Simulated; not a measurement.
HfS2 under changes of volume

One of the cells (23.157 Å³/atom); the others are scaled copies at fixed shape and fractional positions:

```xyz
3
Lattice="3.6397 0.0000 0.0000 -1.8198 3.1520 0.0000 0.0000 0.0000 6.0556" Properties=species:S:1:pos:R:3 pbc="T T T"
Hf    0.0000    0.0000    0.0000
S     0.0000    2.1014    1.4294
S     1.8198    1.0507    4.6262
```

The cell is a database's computed one.

| Quantity | Value |
| --- | --- |
| Program | unnamed code |
| Functional | PBE |
| Potentials or basis | PseudoDojo standard (PBE files) |
| Cutoff | 789 eV |
| Density cutoff | 3157 eV |
| k mesh | 8 × 8 × 5 |
| Occupations | fermi-dirac, width 0.05 eV |
| Spin | no spin polarisation |

```tsv
volume (Å³/atom)	energy over the lowest point (meV/atom)	pressure (GPa)	gap on the mesh (eV)	largest force (eV/Å)
21.768	?	?	?	?
22.231	24.51	6.1	1.18	0.729
22.694	10.26	3.8	1.21	0.453
23.157	2.28	1.7	1.23	0.196
23.620	0.00	-0.1	1.25	0.043
24.084	2.86	-1.8	1.26	0.265
24.547	10.39	-3.4	1.28	0.471
```

Question: What does the run at 21.768 Å³/atom give?

Answer: Energy over the lowest point 45.70 meV/atom; pressure 8.6 GPa; gap on the mesh 1.16 eV; largest force 1.026 eV/Å.

Worked out: A Birch-Murnaghan fit of order 3 (a polynomial in V^(-2/3)) to the other rows has its minimum at 23.59 Å³/atom with B0 = V·E''(V) = 91 GPa and B' = 4.0 at fixed shape and positions, which overstates the stiffness. It gives 45.71 meV/atom at 21.768 Å³/atom, against the run's 45.70, and -dE/dV = 8.6 GPa, against 8.6. A straight line through the other rows of the gap, of slope 0.967 eV per unit of ln V, extrapolates to 1.17 eV, against the run's 1.16.

Energies are extrapolated to zero smearing.

Caveats: odd divisions of the mesh miss points on the zone boundary, where band edges often lie, so the gap on the mesh can be too wide; spin-orbit coupling is left out, which moves the levels of the heavy elements; this functional lacks dispersion, which binds the layers, so the pressure and a relaxed spacing across them are unreliable; forces of over 1 eV/Å show positions far from the minimum, so gaps and moduli don't describe the material at rest (some runs).

A mesh can miss the band edges.

Run times: 7 timed runs behind this (PBE single point; inputs of 3 atoms) took 3 to 3.3 s of wall time each (median 3.1 s), on 2 threads of Arm Neoverse V2. Launch command: `dft run input.yaml --threads 2 --pin off --max-ram 5120MiB --backend cpu --events-out ev --progress --plain --runs-dir out`. The hosts were shared with other jobs. The program was a development build.
